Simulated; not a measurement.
A plane-wave DFT run (scalar-relativistic PAW potentials unless the input names others): input and command.

```yaml
crystal:
  lattice:
    - [3.9818063029, 0.0, 0.0]
    - [0.0, 12.0820042002, 0.0]
    - [0.0, 0.0, 3.885978527]
  atoms:
    - { symbol: Bi, position: [0.3689741797, 0.8555187144, 0.5] }
    - { symbol: Bi, position: [0.6310258203, 0.1444812856, 0.5] }
    - { symbol: Bi, position: [0.8689741797, 0.6444812856, 0.0] }
    - { symbol: Bi, position: [0.1310258203, 0.3555187144, 0.0] }
    - { symbol: S, position: [0.0, 0.0, 0.0] }
    - { symbol: S, position: [0.5, 0.5, 0.5] }
    - { symbol: O, position: [0.4046552951, 0.747721928, 0.0] }
    - { symbol: O, position: [0.5953447049, 0.252278072, 0.0] }
    - { symbol: O, position: [0.9046552951, 0.752278072, 0.5] }
    - { symbol: O, position: [0.0953447049, 0.247721928, 0.5] }
basis:
  ecutwfc: 420
kpoints:
  mp_grid: { grid: [8, 4, 8] }
hamiltonian:
  xc: pbe
scf:
  occupations: { method: gaussian, width: 0.02 }
  max_iter: 60
output:
  forces: true
  eigenvalues: true
  STRESS: true
```

```bash
dft run input.yaml --threads 2 --pin off --max-ram 5120MiB --backend cpu --events-out ev --progress --plain --runs-dir out
```

What will the program do with this input?

The program refuses it, because of a misspelt key (the key output.stress typed as STRESS). With the key spelt rightly it is accepted.

Abridged log:
```
Error: YAML parse error: error: line 29 column 3: unknown field `STRESS`, expected one of write_density, write_potential, write_potential_components, volumetric_format, write_bands, fatbands, populations, hubbard, elf, band_densities, bader, dos, optics, efg, charged_corrections, wannier, polarization, topological_invariants, transmission, current_voltage, crpa, pair_interaction, rpa_energy, embedding, core_levels, xc_energy_on_converged_density, boltztrap, local_orbitals, orbitals, eigenstates, states_by_energy, atomic_orbital_hamiltonian, active_space, given_orbital_levels, support_matrices, ...
  --> <input>:29:3
   |
27 |   forces: true
28 |   eigenvalues: true
29 |   STRESS: true
   |   ^ unknown field `STRESS`, expected one of write_density, write_potential, write_potential_components, volumetric_format, write_bands, fatbands, populations, hubbard, elf, band_densities, bader, dos, optics, efg, charged_corrections, wannier, polarization, topological_invariants, transmission, current_voltage, crpa, pair_interaction, rpa_energy, embedding, core_levels, xc_energy_on_converged_density, boltztrap, local_orbitals, orbitals, eigenstates, states_by_energy, atomic_orbital_hamiltonian, active_space, given_orbital_levels, support_matrices, forces, stress, cutoff_correction, eigen ...
```